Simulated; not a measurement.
Theory: DFT PBE, scalar-relativistic, plane waves, PAW.

Levels along Γ–M–K–Γ–A–L–H–A | L–M | H–K, in eV from the Fermi level, sorted by energy at each point. Points in fractions of the primitive reciprocal vectors: Γ (0.000 0.000 0.000), M (0.500 0.000 0.000), K (0.333 0.333 0.000), A (0.000 0.000 0.500), L (0.500 0.000 0.500), H (0.333 0.333 0.500).
```tsv
point	k (1/Å, with 2π)	band 14	band 15	band 16	band 17	band 18	band 19	band 20
Γ	0.000	-1.30	-1.25	-1.25	-1.04	-1.04	0.53	0.53
-	0.169	-1.56	-1.33	-1.18	-1.10	-1.09	0.74	0.81
-	0.339	-2.17	-1.60	-1.27	-0.78	-0.73	1.19	1.43
-	0.508	-2.60	-1.73	-1.14	-0.24	-0.21	1.64	2.11
-	0.677	-2.81	-1.72	-0.70	0.41	0.43	2.02	2.55
-	0.847	-2.79	-1.59	-0.01	1.12	1.13	2.28	2.65
-	1.016	-2.70	-1.37	0.74	1.70	1.92	2.43	2.62
M	1.186	-2.65	-1.26	1.13	1.93	2.44	2.51	2.80
-	1.283	-2.68	-1.34	1.15	1.66	2.45	2.77	2.86
-	1.381	-2.77	-1.55	1.18	1.38	2.35	2.69	2.98
-	1.479	-2.88	-1.86	1.22	1.25	2.21	2.54	2.79
-	1.577	-3.00	-2.21	1.25	1.25	2.07	2.32	2.57
-	1.675	-3.10	-2.54	1.29	1.34	1.94	2.09	2.33
-	1.772	-3.11	-2.81	1.36	1.48	1.81	1.92	2.11
K	1.870	-3.00	-3.00	1.47	1.47	1.78	1.92	1.92
-	2.066	-3.27	-2.66	1.16	1.33	1.77	2.08	2.62
-	2.261	-3.58	-2.36	0.65	0.82	1.79	2.17	3.46
-	2.457	-3.44	-2.07	-0.17	0.28	1.38	1.74	3.66
-	2.652	-3.05	-1.83	-0.96	-0.24	0.38	1.55	2.98
-	2.848	-2.45	-1.62	-1.33	-0.72	-0.47	1.21	1.84
-	3.044	-1.65	-1.35	-1.23	-1.07	-1.03	0.78	0.91
Γ	3.239	-1.30	-1.25	-1.25	-1.04	-1.04	0.53	0.53
-	3.336	-1.35	-1.31	-1.31	-0.98	-0.98	0.61	0.61
-	3.432	-1.49	-1.46	-1.46	-0.80	-0.80	0.79	0.79
-	3.528	-1.65	-1.64	-1.64	-0.52	-0.52	1.01	1.01
-	3.625	-1.81	-1.81	-1.80	-0.17	-0.17	1.21	1.21
-	3.721	-1.94	-1.94	-1.93	0.20	0.20	1.31	1.31
-	3.817	-2.03	-2.03	-2.01	0.53	0.53	1.32	1.32
A	3.914	-2.06	-2.06	-2.04	0.69	0.69	1.28	1.28
-	4.083	-2.44	-1.95	-1.95	0.62	0.69	1.22	1.27
-	4.252	-2.59	-2.15	-1.66	0.50	0.75	1.09	1.24
-	4.422	-2.85	-2.19	-1.24	0.47	0.84	0.98	1.23
-	4.591	-3.06	-2.02	-0.81	0.64	0.79	1.04	1.32
-	4.761	-2.66	-1.77	-0.54	0.69	0.98	1.29	1.55
-	4.930	-2.08	-1.56	-0.42	0.65	1.34	1.79	1.86
L	5.099	-1.83	-1.48	-0.40	0.65	1.50	2.00	2.57
-	5.197	-1.87	-1.43	-0.63	0.87	1.42	1.97	2.63
-	5.295	-1.99	-1.31	-1.05	1.23	1.26	1.88	2.75
-	5.393	-2.13	-1.48	-1.16	0.99	1.46	1.92	2.90
-	5.490	-2.28	-1.82	-1.02	0.76	1.28	2.24	3.06
-	5.588	-2.34	-2.05	-0.86	0.55	1.00	2.60	3.20
-	5.686	-2.18	-2.14	-0.66	0.39	0.70	2.92	3.25
H	5.784	-2.14	-2.14	-0.53	0.44	0.44	3.15	3.15
-	5.979	-2.25	-2.20	-0.83	0.18	1.26	2.58	3.17
-	6.175	-2.39	-2.19	-1.14	0.16	1.56	2.09	2.54
-	6.370	-2.51	-2.35	-1.19	0.25	0.83	1.90	1.96
-	6.566	-2.59	-2.56	-1.22	0.31	0.55	1.49	1.51
-	6.762	-2.56	-2.31	-1.56	0.36	0.77	1.21	1.24
-	6.957	-2.51	-1.97	-1.92	0.59	0.70	1.21	1.26
A	7.153	-2.06	-2.06	-2.04	0.69	0.69	1.28	1.28
L	7.153	-1.83	-1.48	-0.40	0.65	1.50	2.00	2.57
-	7.249	-1.92	-1.44	-0.32	0.76	1.49	2.02	2.57
-	7.346	-2.08	-1.39	-0.08	1.04	1.46	2.05	2.59
-	7.442	-2.25	-1.35	0.26	1.41	1.44	2.10	2.63
-	7.538	-2.40	-1.32	0.67	1.46	1.79	2.15	2.69
-	7.635	-2.53	-1.29	0.99	1.58	2.12	2.22	2.74
-	7.731	-2.62	-1.27	1.11	1.83	2.35	2.36	2.78
M	7.827	-2.65	-1.26	1.13	1.93	2.44	2.51	2.80
H	7.827	-2.14	-2.14	-0.53	0.44	0.44	3.15	3.15
-	7.923	-2.19	-2.19	-0.41	0.49	0.49	3.08	3.08
-	8.020	-2.32	-2.32	-0.08	0.64	0.64	2.89	2.89
-	8.116	-2.50	-2.50	0.35	0.84	0.84	2.64	2.64
-	8.213	-2.69	-2.69	0.82	1.06	1.06	2.38	2.38
-	8.309	-2.85	-2.85	1.25	1.25	1.27	2.16	2.16
-	8.405	-2.96	-2.96	1.41	1.41	1.63	1.99	1.99
K	8.502	-3.00	-3.00	1.47	1.47	1.78	1.92	1.92
```

The cell has space group P-3m1, 3 atoms and 32 electrons in the valence of the PAW potentials, and holds 2 elements, among them C; it is relaxed at this level.

Cutoff 420 eV, k mesh 18×18×10. No spin polarisation.

Question: Which material gives these bands?

Answer: Mo$_{2}$C, conventional cell a = 3.060 Å, b = 3.060 Å, c = 4.659 Å, α = 90.00°, β = 90.00°, γ = 120.00°. Other compounds weren't ruled out.

Another cell of Mo2C relaxed alike, in Pbcn, lies 69 meV/atom lower, so this cell isn't the stable form at this level.

It was relaxed from a Materials Project cell.

Wall-clock times, where recorded: PBE single point (3 atoms), 60 s; PBE cell relaxation (2 runs, 3 to 12 atoms), 68 s to 4.8 min each. They ran on one thread of Intel Xeon Platinum 8259CL (Skylake/Cascade Lake). Launch command: `dft run input.yaml --threads 1 --pin off --max-ram 2560MiB --backend cpu --events-out ev --progress --plain --runs-dir out`. This isn't a like-for-like benchmark. The hosts were shared with other jobs. The program was a development build.
